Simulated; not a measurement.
# MoIr: LAPW beside PAW

The same cell of MoIr is computed with all-electron LAPW, PAW with frozen cores and all-electron PAW on datasets made for the crystal, to set the results side by side.

Method: DFT PBE, scalar-relativistic.

## 1. Starting point

It takes space group Pmma (No. 51, orthorhombic). Conventional cell: a = 4.429 Å, b = 2.752 Å, c = 4.804 Å, α = 90.00°, β = 90.00°, γ = 90.00°. Around Mo (site symmetry mm2) lie 8 Ir at 2.73 to 2.77 Å and 4 Mo at 2.73 to 2.75 Å. Around Ir (site symmetry mm2) lie 8 Mo at 2.73 to 2.77 Å and 4 Ir at 2.73 to 2.75 Å.

Coordinates:

```cif
data_structure
_symmetry_space_group_name_H-M 'P 1'
_symmetry_Int_Tables_number 1
_cell_length_a 4.4290
_cell_length_b 2.7520
_cell_length_c 4.8040
_cell_angle_alpha 90.000
_cell_angle_beta 90.000
_cell_angle_gamma 90.000
_cell_volume 58.55
loop_
_atom_site_label
_atom_site_type_symbol
_atom_site_fract_x
_atom_site_fract_y
_atom_site_fract_z
_atom_site_occupancy
Mo1 Mo 0.25000 0.00000 0.16700 1
Mo2 Mo 0.75000 0.00000 0.83300 1
Ir1 Ir 0.25000 0.50000 0.66700 1
Ir2 Ir 0.75000 0.50000 0.33300 1
```

The geometry is a database entry used as it stands. It may stem from high pressure or temperature, or be incomplete, so it serves as a test cell.

Atoms are numbered in the order of the input: Mo1, Mo2, Ir3, Ir4.

## 2. All-electron LAPW

input.yaml reads:

```yaml
crystal:
  lattice:
    - [4.429, 0.0, 0.0]
    - [0.0, 2.752, 0.0]
    - [0.0, 0.0, 4.804]
  atoms:
    - { symbol: Mo, position: [0.25, 0.0, 0.167] }
    - { symbol: Mo, position: [0.75, 0.0, 0.833] }
    - { symbol: Ir, position: [0.25, 0.5, 0.667] }
    - { symbol: Ir, position: [0.75, 0.5, 0.333] }
kpoints:
  mp_grid: { grid: [9, 15, 9] }
  band_path:
    path:
      - [0.0, 0.0, 0.0]
      - [0.5, 0.0, 0.0]
      - [0.5, 0.5, 0.0]
      - [0.0, 0.5, 0.0]
      - [0.0, 0.0, 0.0]
      - [0.0, 0.0, 0.5]
      - [0.5, 0.0, 0.5]
      - [0.5, 0.5, 0.5]
      - [0.0, 0.5, 0.5]
    npoints: 8
scf:
  occupations: { method: fermi_dirac, width: 0.05 }
hamiltonian:
  xc: pbe
  pseudopotentials: { kind: all_electron, lapw: { basis_error: 0.001 } }
output:
  forces: true
  stress: true
  eigenvalues: true
  populations: true
  dos: { projected: true, de: 0.2, e_range: [-14, 8] }
```

Output:

```text
Mo: projections on atomic orbitals take those of the free atom 1s2 2s2 2p6 3s2 3p6 3d10 4s2 4p6 4d5 5s1, of charge +0.00 (hamiltonian.pseudopotentials.projection_atoms)
Ir: projections on atomic orbitals take those of the free atom 1s2 2s2 2p6 3s2 3p6 3d10 4s2 4p6 4d10 4f14 5s2 5p6 5d7 6s2, of charge +0.00 (hamiltonian.pseudopotentials.projection_atoms)
LAPW: plane waves up to 8.540 Å⁻¹, error target 1.0e-3 eV per atom; small_component_spin mean_spin; Mo in spheres of 1.359 Å, 30 of its electrons in bands, Dirac shells []; Ir in spheres of 1.367 Å, 41 of its electrons in bands, Dirac shells []
Engine: dft
Pseudopotentials: kind: all_electron
Pseudopotential: Mo, LAPW, valence charge 30, Koelling and Harmon's equation, gaussian nucleus
Pseudopotential: Ir, LAPW, valence charge 41, Koelling and Harmon's equation, gaussian nucleus
Functional definition: PBE
  parameter kappa = 0.804
  parameter beta = 0.06672455060314922
  exchange = pbe_x(kappa = kappa, mu = beta*pi^2/3)
  correlation = pbe_c(beta = beta)
Crystal: 4 atoms, lattice volume = 58.554 Å³
Basis set: ecut = 277.8840857005731 eV, 627 PW (Γ), exchange–correlation at level 2
Bands: 86, of which v1, the nominal top of the filled ones, is band 71 counted from 1 (70 counted from 0)
Symmetry: 8 space group operations
Space group: Pmma (ITA 51), of the structure as read, at distance tolerance 3.9e-5 Å
k-points: 200 of 1215
Non-local potential: Mo, projectors of the file, none
Non-local potential: Ir, projectors of the file, none
Initial density: superposition of atomic densities (chi_scale 0.1, normalization cell, long waves kept (reshape's long-wave potential 0.00 eV rms))
Initial wavefunctions: plane waves of lowest kinetic energy (no species holds an atomic orbital)
Functional: x = pbe(κ = 0.804, μ = 0.2195149727645171), c = pbe(β = 0.06672455060314922)
iter 1 solved again at ethr=4.27e-3 eV; its pass at ethr=1.00e-1 eV (dr2=6.07e0 eV) is discarded
SCF iter   1: F=—  HF=-1190411.577646 eV  |F-HF|=—  |Δ(HF+E_count)|=         —  Δρ=7.52e-2  dr2=6.07e0  ethr=4.27e-3  ⟨swp⟩=2.0  Hψ=104732  notcnv=0
preconditioner: auto → Kerker (q_TF=auto, 3.162 Å⁻¹)  [metal: Δε(μ)=0.010 eV  Ē_g=10.781 eV  σ=0.050 eV  W_gap=0.05  n_scr=38 (ndim 8)  ℏωp=26.6 eV  f_vac=0.000  D(μ)=2.99/eV (n_scr^D=34)]
SCF iter   2: F=—  HF=-1190410.008873 eV  |F-HF|=—  |Δ(HF+E_count)|=    1.57e0  Δρ=5.10e-2  dr2=3.68e0  ethr=4.27e-3  ⟨swp⟩=2.5  Hψ=47746  notcnv=0
SCF iter   3: F=—  HF=-1190409.150227 eV  |F-HF|=—  |Δ(HF+E_count)|=   8.59e-1  Δρ=2.96e-2  dr2=9.10e-1  ethr=2.59e-3  ⟨swp⟩=2.0  Hψ=48389  notcnv=0
SCF iter   4: F=—  HF=-1190408.958109 eV  |F-HF|=—  |Δ(HF+E_count)|=   1.92e-1  Δρ=1.25e-2  dr2=1.33e-1  ethr=6.41e-4  ⟨swp⟩=2.0  Hψ=52140  notcnv=0
SCF iter   5: F=—  HF=-1190408.944046 eV  |F-HF|=—  |Δ(HF+E_count)|=         —  Δρ=4.64e-3  dr2=2.03e-2  ethr=9.39e-5  ⟨swp⟩=2.0  Hψ=50455  notcnv=0
the basis was enlarged: its passes take 1.1 MiB over the memory plan, 1 of 1 planned eigensolver slots
SCF iter   6: F=—  HF=-1190408.942717 eV  |F-HF|=—  |Δ(HF+E_count)|=   1.33e-3  Δρ=1.91e-3  dr2=3.81e-3  ethr=1.43e-5  ⟨swp⟩=2.0  Hψ=50403  notcnv=0
SCF iter   7: F=—  HF=-1190408.942725 eV  |F-HF|=—  |Δ(HF+E_count)|=   8.77e-6  Δρ=1.20e-3  dr2=2.12e-3  ethr=2.68e-6  ⟨swp⟩=2.0  Hψ=50393  notcnv=0
iter 8 solved again at ethr=1.44e-7 eV; its pass at ethr=1.49e-6 eV (dr2=2.05e-4 eV) is discarded
SCF iter   8: F=—  HF=-1190408.942395 eV  |F-HF|=—  |Δ(HF+E_count)|=   3.30e-4  Δρ=3.86e-4  dr2=2.05e-4  ethr=1.44e-7  ⟨swp⟩=2.0  Hψ=85518  notcnv=0
SCF iter   9: F=—  HF=-1190408.942375 eV  |F-HF|=—  |Δ(HF+E_count)|=   2.04e-5  Δρ=6.63e-5  dr2=6.91e-6  ethr=1.44e-7  ⟨swp⟩=2.0  Hψ=50393  notcnv=0
SCF iter  10: F=—  HF=-1190408.942374 eV  |F-HF|=—  |Δ(HF+E_count)|=   6.47e-7  Δρ=3.67e-5  dr2=1.19e-6  ethr=4.87e-9  ⟨swp⟩=2.0  Hψ=50393  notcnv=0
SCF iter  11: F=-1190408.942373 eV  HF=-1190408.942374 eV  |F-HF|=9.83e-8  |Δ(HF+E_count)|=   5.06e-7  Δρ=8.67e-6  dr2=7.83e-8  ethr=8.38e-10  ⟨swp⟩=2.0  Hψ=50393  notcnv=0
SCF 1 converged in 11 iterations: F = -1190408.942373 eV  dr2 = 7.83e-8
NSCF: frozen V_eff on 65 k-points
SCF converged after 11 iterations
Free energy (F): -1190408.942373 eV
Harris-Foulkes:  -1190408.942374 eV  (|F-HF|=9.83e-8)
Internal energy: -1190408.918925 eV  (E = F + TS)
E sigma→0 (E₀):  -1190408.930649 eV
Entropy (-TS):   -0.023448 eV (-5.862 meV/atom)
Fermi energy:    27.571076 eV
--- Per-component energies (eV) ---
  E_band       = -13939.844602
  E_kinetic    = 1326017.410788
  E_xc         = -25694.582978
  E_electrostatic = -2490731.746734  (all electrons and nuclei)
  E_smearing   = -0.023448  (= −TS)
  E_closure    = 0.000000  (closes the sum)
  E_atoms      = -1190367.332870  (free atoms, spherical and without spin; not in F)
  Σ components = -1190408.942373   (vs F -1190408.942373, Δ=0.00e0)
  Basis errors (estimates in eV, not in F): energy 1.7e-4 per atom: plane waves 1.4e-4 (6.9e-5 summed), levels above the bands 1.2e-115, relativity 7.4e-8, radial functions 3.8e-5, core shells 3.2e-7; eigenvalues (radial functions only) 2.0e-6; not estimated: angular momenta, meshes, grids; target (lapw.basis_error) 1.0e-3; muffin-tin radii Mo 1.359 Å, Ir 1.367 Å
--- Forces (eV/Å), atoms counted from 1 ---
  atom   1  Mo     0.00000000     0.00000000     0.16920203
  atom   2  Mo     0.00000000     0.00000000    -0.16920203
  atom   3  Ir     0.00000000     0.00000000     0.65187585
  atom   4  Ir     0.00000000     0.00000000    -0.65187585
  max |Σ_I F_I| component: 0.00e0 eV/Å
--- Stress (GPa, compression-positive) ---
        6.721027       0.000000       0.000000
        0.000000       6.640898       0.000000
        0.000000       0.000000       7.562800
  P = ⅓ Tr σ = 6.9749 GPa (69.749 kbar)
--- Band table (eV; the first three rows and the last of 200) ---
  k-point 0: bands = ["-348.0405", "-348.0405", "-348.0372", "-348.0372", "-348.0214", "-348.0214", "-257.3383", "-257.3383", "-257.3204", "-257.3204", "-257.3086", "-257.3086", "-257.2994", "-257.2994", "-257.2903", "-257.2903", "-189.9279", "-189.9279", "-189.9231", "-189.9231", "-189.9164", "-189.9164", "-189.9030", "-189.9030", "-189.9030", "-189.9030", "-64.6254", "-64.6052", "-33.3026", "-33.1898", "-29.0009", "-29.0000", "-28.9999", "-28.9966", "-28.9915", "-28.9894", "-28.9864", "-28.9845", "-28.9837", "-28.9832", "-28.9667", "-28.9653", "-28.9588", "-28.9585", "-21.6351", "-21.5548", "-21.4423", "-21.3875", "-21.3323", "-21.2973", "-7.6146", "-7.5024", "-7.2353", "-7.0314", "-6.9076", "-6.8230", "18.6426", "20.9861", "21.4695", "22.0801", "22.1173", "24.9322", "25.0433", "25.2728", "25.2753", "25.6048", "25.9606", "26.2482", "26.4157", "26.5758", "26.7087", "27.1346", "28.5504", "30.0385", "30.1498", "30.5055", "31.0141", "31.1399", "32.6493", "34.0320", "36.2080", "39.0600", "39.4028", "39.9027", "41.0018", "41.0036"]
  k-point 1: bands = ["-348.0405", "-348.0405", "-348.0372", "-348.0372", "-348.0214", "-348.0214", "-257.3383", "-257.3383", "-257.3204", "-257.3204", "-257.3086", "-257.3086", "-257.2994", "-257.2994", "-257.2903", "-257.2903", "-189.9279", "-189.9279", "-189.9231", "-189.9231", "-189.9164", "-189.9164", "-189.9030", "-189.9030", "-189.9030", "-189.9030", "-64.6254", "-64.6052", "-33.3028", "-33.1899", "-29.0009", "-29.0000", "-28.9999", "-28.9966", "-28.9915", "-28.9894", "-28.9864", "-28.9845", "-28.9837", "-28.9832", "-28.9667", "-28.9653", "-28.9588", "-28.9585", "-21.6347", "-21.5538", "-21.4416", "-21.3879", "-21.3322", "-21.2974", "-7.6146", "-7.5038", "-7.2405", "-7.0316", "-6.9081", "-6.8230", "18.7555", "21.0606", "21.5221", "22.0919", "22.2003", "24.8042", "24.9654", "25.3577", "25.4075", "25.5968", "26.0353", "26.1785", "26.2444", "26.5185", "26.6869", "27.0391", "27.9971", "30.1691", "30.3319", "30.7583", "30.8060", "31.1462", "31.6343", "35.1782", "36.0907", "38.8889", "39.1271", "40.2255", "41.1182", "41.4466"]
  k-point 2: bands = ["-348.0405", "-348.0405", "-348.0372", "-348.0372", "-348.0214", "-348.0214", "-257.3383", "-257.3383", "-257.3204", "-257.3204", "-257.3086", "-257.3086", "-257.2994", "-257.2994", "-257.2903", "-257.2903", "-189.9279", "-189.9279", "-189.9231", "-189.9231", "-189.9164", "-189.9164", "-189.9030", "-189.9030", "-189.9030", "-189.9030", "-64.6253", "-64.6052", "-33.3032", "-33.1902", "-29.0009", "-29.0000", "-28.9999", "-28.9966", "-28.9915", "-28.9894", "-28.9863", "-28.9845", "-28.9837", "-28.9832", "-28.9667", "-28.9653", "-28.9588", "-28.9585", "-21.6338", "-21.5511", "-21.4396", "-21.3888", "-21.3319", "-21.2976", "-7.6145", "-7.5072", "-7.2539", "-7.0321", "-6.9093", "-6.8230", "19.0779", "21.2277", "21.6774", "22.1267", "22.4427", "24.3862", "25.0605", "25.4505", "25.5040", "25.5999", "25.8876", "26.0783", "26.2439", "26.3642", "26.5711", "26.7174", "27.3770", "29.8695", "30.2154", "30.2959", "30.3289", "31.1626", "31.9927", "35.8834", "36.8143", "38.3844", "38.8136", "41.0871", "41.4558", "42.1540"]
  k-point 199: bands = ["-348.0405", "-348.0405", "-348.0372", "-348.0372", "-348.0214", "-348.0214", "-257.3383", "-257.3383", "-257.3204", "-257.3204", "-257.3086", "-257.3086", "-257.2994", "-257.2994", "-257.2903", "-257.2903", "-189.9279", "-189.9279", "-189.9231", "-189.9231", "-189.9164", "-189.9164", "-189.9030", "-189.9030", "-189.9030", "-189.9030", "-64.5989", "-64.5955", "-33.1538", "-33.1349", "-29.0058", "-29.0056", "-28.9976", "-28.9969", "-28.9905", "-28.9901", "-28.9833", "-28.9830", "-28.9822", "-28.9821", "-28.9665", "-28.9663", "-28.9592", "-28.9591", "-21.6807", "-21.6727", "-21.5769", "-21.5630", "-21.3679", "-21.3581", "-7.7362", "-7.7160", "-7.5015", "-7.4825", "-7.0299", "-6.9938", "21.1602", "21.4432", "21.5169", "21.6737", "23.0156", "23.1130", "23.2920", "23.3904", "26.0764", "26.7921", "27.2588", "27.5437", "28.1332", "28.2214", "28.5909", "28.8720", "29.6678", "29.8581", "30.8025", "30.9784", "31.2757", "31.7732", "32.0804", "32.4591", "36.4908", "36.6554", "39.3455", "39.5640", "42.7110", "43.0980"]
--- Löwdin populations: 4 sites ---
  site symbol       q [e]
     0     Mo     42.0792
     1     Mo     42.0792
     2     Ir     76.6888
     3     Ir     76.6888
  spilling = 0.001949 (of n_electrons = 238.000000)
```

It took 4 min on 1 thread, shared host.

Read from it: pressure 6.97 GPa; no gap; largest force 0.652 eV/Å.

At the corners of the path (eV, zero at the Fermi level):

| point | band 69 | band 70 | band 71 | band 72 | band 73 | band 74 | band 75 |
| --- | --- | --- | --- | --- | --- | --- | --- |
| Γ | -1.16 | -1.00 | -0.86 | -0.44 | 0.98 | 2.47 | 2.58 |
| X | -0.84 | -0.84 | 0.75 | 0.75 | 1.58 | 1.58 | 2.04 |
| S | -1.32 | -1.32 | -0.03 | -0.03 | 2.01 | 2.01 | 3.54 |
| Y | -1.14 | -0.82 | -0.10 | 1.43 | 1.97 | 2.16 | 3.34 |
| Γ | -1.16 | -1.00 | -0.86 | -0.44 | 0.98 | 2.47 | 2.58 |
| Z | -1.25 | -1.11 | -0.82 | -0.80 | -0.74 | 0.89 | 1.24 |
| U | -1.64 | -1.64 | -0.84 | -0.84 | 1.31 | 1.31 | 1.74 |
| R | 0.46 | 0.46 | 1.21 | 1.21 | 2.12 | 2.12 | 3.45 |
| T | -0.99 | -0.40 | 1.92 | 2.24 | 2.37 | 3.41 | 3.69 |

States per cell in windows of 1 eV (zero at the Fermi level; grid of 0.20 eV, so sharp peaks spill over the borders):

| from | to | total | Ir 5d | Mo 4d | Ir 6s |
| --- | --- | --- | --- | --- | --- |
| -10 | -9 | 0.00 | 0.00 | 0.00 | 0.00 |
| -9 | -8 | 0.12 | 0.00 | 0.00 | 0.05 |
| -8 | -7 | 0.41 | 0.02 | 0.02 | 0.20 |
| -7 | -6 | 1.55 | 0.38 | 0.40 | 0.53 |
| -6 | -5 | 4.16 | 2.28 | 1.23 | 0.34 |
| -5 | -4 | 4.76 | 2.99 | 1.29 | 0.12 |
| -4 | -3 | 4.13 | 2.65 | 1.15 | 0.10 |
| -3 | -2 | 4.99 | 3.01 | 1.62 | 0.14 |
| -2 | -1 | 4.96 | 2.43 | 2.12 | 0.12 |
| -1 | 0 | 4.63 | 1.69 | 2.44 | 0.10 |
| 0 | 1 | 2.20 | 0.71 | 1.23 | 0.04 |
| 1 | 2 | 3.14 | 1.12 | 1.85 | 0.06 |
| 2 | 3 | 4.58 | 1.33 | 2.97 | 0.10 |
| 3 | 4 | 3.42 | 0.73 | 2.25 | 0.17 |
| 4 | 5 | 1.18 | 0.16 | 0.48 | 0.17 |

[end of part 1 of 2]
